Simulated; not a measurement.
Which way does ZrO2 + SnSe2 ⇌ ZrSe2 + SnO2 run?

Plane-wave DFT with scalar-relativistic PAW potentials, cutoff 420 eV, Γ-centred meshes chosen by cell and gap, Gaussian smearing with energies taken to zero width. Every cell was relaxed (cell and atoms) in a run of its own, within the symmetry of its start. Functional: PBE.

Total energies hold large constants for each element; a whole number of eV per atom of each element is taken off below, which cancels in a balanced reaction.

| compound | lowest structure computed | structures tried | V (Å³/atom) | gap on mesh (eV) | E (eV per formula unit, common shift removed) |
| --- | --- | --- | --- | --- | --- |
| ZrO2 | P2_1/c | 12 | 12.02 | 3.65 | -10.0339 |
| SnSe2 | P-3m1 | 6 | 30.17 | 0.70 | -1.3974 |
| ZrSe2 | P-3m1 | 7 | 28.60 | 0.41 | -4.0747 |
| SnO2 | P4_2/mnm | 10 | 12.58 | 0.68 | -4.9846 |

Q: Work out the reaction energy at 0 K.

A: ΔE = E(ZrSe2) + E(SnO2) − E(ZrO2) − E(SnSe2) = 2.372 eV, or 229 kJ per mole of reaction (395 meV/atom). The left side is lower: Zr takes O and Sn takes Se. Pauling's electronegativities (Zr 1.33, Sn 1.96; O 3.44, Se 2.55) would pair Zr with O, the most ionic bond; the result follows that. All four are computed as solids; where they are solids at ordinary conditions entropy changes little. A lower structure that wasn't tried would shift the value, and mixed crystals may lie lower than either side.

Each cell of SnSe2, ZrSe2 holds layers, and where no dispersion correction was added their binding is poorly described.

Timing: 4 timed runs behind this (PBE cell relaxation; inputs of 3 to 12 atoms) took 17 to 81 s of wall time each, on 1 to 8 threads of various Arm Neoverse and Intel Xeon processors. Launch command of the longest: `dft run input.yaml --threads 8 --pin off --max-ram 20480MiB --backend cpu --events-out ev --progress --plain --runs-dir out`. The hosts were shared, and the program was a development build.
